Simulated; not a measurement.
## Pressure against volume in Sr2SnO4

It was relaxed at this level from a cell as deposited in COD.

The calculation used DFT PBE, scalar-relativistic, plane waves, PAW. Settings of the last relaxation (7-atom cell): 420 eV, 8×8×8 k points, Gaussian smearing of 0.02 eV, no spin polarisation.

Space group I4/mmm (No. 139). a = 4.114 Å, b = 4.114 Å, c = 12.665 Å, α = 90.00°, β = 90.00°, γ = 90.00°
| atom | site | symmetry | x | y | z |
| --- | --- | --- | --- | --- | --- |
| Sr | 4e | 4mm | 0.0000 | 0.0000 | 0.3538 |
| Sn | 2a | 4/mmm | 0.0000 | 0.0000 | 0.0000 |
| O | 4e | 4mm | 0.0000 | 0.0000 | 0.1642 |
| O | 4c | mmm. | 0.5000 | 0.0000 | 0.0000 |

The cell was set to several volumes, with shape and atoms relaxed at each where symmetry leaves them free. Pressure is positive in compression, and energies count from the lowest row.

```
row  V (Å³/atom)  P (GPa)  ΔE (meV/atom)  gap on mesh (eV)
  1       13.477    18.96           96.2              3.79
  2       13.937        ?              ?                 ?
  3       14.396     7.85           21.1              3.15
  4       14.855     3.57            4.9              2.86
  5       15.315    -0.01            0.0              2.61
  6       15.774    -3.03            4.5              2.37
  7       16.234    -5.55           16.9              2.16
  8       16.846    -8.27           43.5              1.91
```

Q: Find B = −V·ΔP/ΔV from rows 4 and 6 and from rows 1 and 3, and from the two its slope B′ and its value B0 at zero pressure.

A: Rows 4 and 6 give −(14.855 + 15.774)/2 × (-3.03 − (3.57))/(15.774 − 14.855) = 110.0 GPa at a mean pressure of 0.27 GPa. Rows 1 and 3 give −(13.477 + 14.396)/2 × (7.85 − (18.96))/(14.396 − 13.477) = 168.5 GPa at a mean pressure of 13.41 GPa. So B′ = (168.5 − 110.0)/(13.41 − (0.27)) = 4.45 and B0 = 110.0 − 4.45 × (0.27) = 108.8 GPa. A third-order Birch–Murnaghan fit to all the energies gives B0 = 109.3 GPa and B′ = 4.8.

Q: Estimate the pressure and energy of row 2.

A: From row 5, V0 = 15.315 × (1 + (-0.01)/108.8) = 15.314 Å³/atom. Murnaghan's form P = (B0/B′)·[(V0/V)^B′ − 1] gives (108.8/4.45) × [(15.314/13.937)^4.45 − 1] = 12.73 GPa; the computed pressure is 12.92 GPa, so the estimate is off by -0.19 GPa. The work of compression from row 3, with the mean of the two pressures, gives ΔE = 21.1 + (12.73 + 7.85)/2 × (14.396 − 13.937)/160.2 × 1000 = 50.6 meV/atom (1 eV/Å³ = 160.2 GPa); the computed value is 50.7 meV/atom.

Q: Fit the gap against pressure through the other rows and estimate it at the computed pressure of row 2.

A: Over the 7 rows the mean pressure is 1.9314 GPa and the mean gap is 2.693 eV. The sums of products of deviations are S_xx = 516.1 and S_xy = 35.4, so the slope is 35.4/516.1 = 0.06859 (r = 1.00, rms misfit 0.05 eV). At 12.92 GPa the line gives 2.693 + (0.06859) × (12.92 − 1.9314) = 3.45 eV. The computed value is 3.45 eV, so the line is off by 0.00 eV, no more than the largest miss among the fitted rows (0.08 eV).

Kohn–Sham gaps at this level usually fall short of measured ones. All volumes keep the k mesh of the relaxed cell. A later test with randomly moved atoms came back to the same energy, though modes that don't fit the test's cell weren't probed.

Wall-clock times with 7 atoms in the input, where recorded: PBE cell relaxation, 69 s; PBE fixed-volume relaxation (7 runs), 71 s to 1.9 min each. They ran on one thread of Intel Xeon at 2.7 GHz. Launch command: `dft run input.yaml --threads 1 --pin off --max-ram 2560MiB --backend cpu --events-out ev --progress --plain --runs-dir out`. Each time covers all that its run computed. The hosts were shared, so the times are rough. The program was a development build.
